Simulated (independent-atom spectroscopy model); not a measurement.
**ZrPt: calculated X-ray and electron spectroscopy data**

Density 13.11 g/cm³ (from a cell in the Crystallography Open Database); formula mass 286 g/mol; mass fractions Zr 31.9 %, Pt 68.1 %.

**Electron backscattering and penetration.** Monte Carlo simulation with 6000 electron tracks, free-atom Dirac elastic cross sections and the Joy-Luo stopping power; no straggling, secondaries or channelling.

Beam tilt 70° from the normal.

| beam (keV) | backscatter coefficient | mean exit energy / beam energy | depth holding 99 % of tracks (nm) | median deposition depth (nm) | radius holding 90 % of exits (nm) |
| --- | --- | --- | --- | --- | --- |
| 3 | 0.63 | 0.79 | 40 | 8.3 | 23 |
| 5 | 0.65 | 0.81 | 82 | 18 | 45 |
| 7 | 0.65 | 0.83 | 130 | 30 | 74 |

**Microprobe k-ratios.** Simulated microprobe data: single-scattering Monte Carlo (8000 tracks, Dirac elastic cross sections, Joy-Luo stopping), k-ratios against notional pure-element standards, absorption on the way out, no fluorescence or Coster-Kronig feeding. H to Be give no line.

Beam 20 keV at normal incidence, take-off angle 40°.

```tsv
line	mass share (%)	k-ratio	k / mass fraction	escaping fraction	mean depth (nm)
Zr Lα	31.9	0.319	1.00	0.68	220
Pt Mα	68.1	0.667	0.98	0.68	220
```

Timing: of two timed runs behind this (inputs of 2 atoms), the shorter took 0.4 s of wall time and the longer 0.89 s, on one thread of Intel Xeon at 2.6 GHz (Ice Lake). The hosts were shared, so the times are rough.
